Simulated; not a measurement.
This CaSnO3 structure is the end of a relaxation. It was relaxed at this level from a cell as deposited in COD.

All numbers below come from an electronic-structure code, DFT PBE, scalar-relativistic, plane waves, PAW. Cutoff 420 eV, Γ-centred mesh, Gaussian smearing, no spin polarisation.

```
Ca Sn O
1.0
     4.06229    0.00000    0.00000
     0.00000    4.06229    0.00000
     0.00000    0.00000    4.06229
Ca Sn O
1 1 3
Direct
  0.00000 0.00000 0.00000
  0.50000 0.50000 0.50000
  0.50000 0.50000 0.00000
  0.00000 0.50000 0.50000
  0.50000 0.00000 0.50000
```

Formation energies are uncorrected and refer to the elements' standard structures at the same level (O₂ as a molecule). The references include grey tin.

Problem. Find its symmetry and describe it.

Solution. Pm-3m (No. 221), the cubic perovskite type. Conventional cell: a = 4.062 Å. Ca has 12 O at 2.87 Å; Sn has 6 O at 2.03 Å; O has 2 Sn at 2.03 Å, 4 Ca at 2.87 Å and 8 O at 2.87 Å.

Problem. How far does it lie from the elements in energy?

Solution. −2.041 eV/atom. It lies below the elements, which doesn't yet make it stable against other compounds or structures.

Problem. Is it a metal?

Solution. No, the gap on the 8×8×8 mesh is 1.40 eV.

The last run used an 8×8×8 mesh for its 5-atom cell and Gaussian smearing of 0.02 eV. Kohn–Sham gaps at this level usually fall short of measured ones. A structure relaxed within its symmetry needn't be a true minimum.

Wall times with 5 atoms in the input, where recorded: PBE single point, 1.2 s; PBE cell relaxation (2 runs), 6.9 to 10 s each. They ran on one thread of Arm Neoverse V2. Launch command: `dft run input.yaml --threads 1 --pin off --max-ram 2560MiB --backend cpu --events-out ev --progress --plain --runs-dir out`. The times give a sense of scale, and aren't a controlled comparison. The hosts were shared with other jobs. The program was a development build.
